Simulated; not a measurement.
All numbers below come from DFT PBE, scalar-relativistic, plane waves, PAW. Settings: cutoff 420 eV, Γ-centred meshes no coarser than 0.19 Å⁻¹ for metals and 0.3 Å⁻¹ for insulators (2π included), Gaussian smearing.

Temperature and zero-point effects are left out. Only the structures computed here compete, so a lower one can exist. For metals, differences of a few meV/atom aren't resolved. Spin–orbit coupling is left out. No run is spin-polarised.

**Question.** Which of these relaxed structures of Cr3Os is the lowest in energy?
A.

```
Cr Os
1.0
     4.64236    0.00000    0.00000
     0.00000    4.64236    0.00000
     0.00000    0.00000    4.64236
Cr Os
6 2
Direct
  0.25000 0.00000 0.50000
  0.50000 0.75000 0.00000
  0.75000 0.00000 0.50000
  0.50000 0.25000 0.00000
  0.00000 0.50000 0.75000
  0.00000 0.50000 0.25000
  0.00000 0.00000 0.00000
  0.50000 0.50000 0.50000
```

B.

```
Cr Os
1.0
     3.68647    0.00000    0.00000
     0.00000    3.68647    0.00000
     0.00000    0.00000    3.68647
Cr Os
3 1
Cartesian
  0.0000 1.8432 1.8432
  1.8432 0.0000 1.8432
  1.8432 1.8432 0.0000
  0.0000 0.0000 0.0000
```

**Answer.** A. The Pm-3n (No. 223) one; the other lies 187 meV/atom higher.

Timing: 4 of the runs behind this (PBE cell relaxation; inputs of 2 to 8 atoms) took 10 to 80 s of wall time each, on one thread of various Arm Neoverse and Intel Xeon processors (where recorded). Some hosts were shared, and the program was a development build.
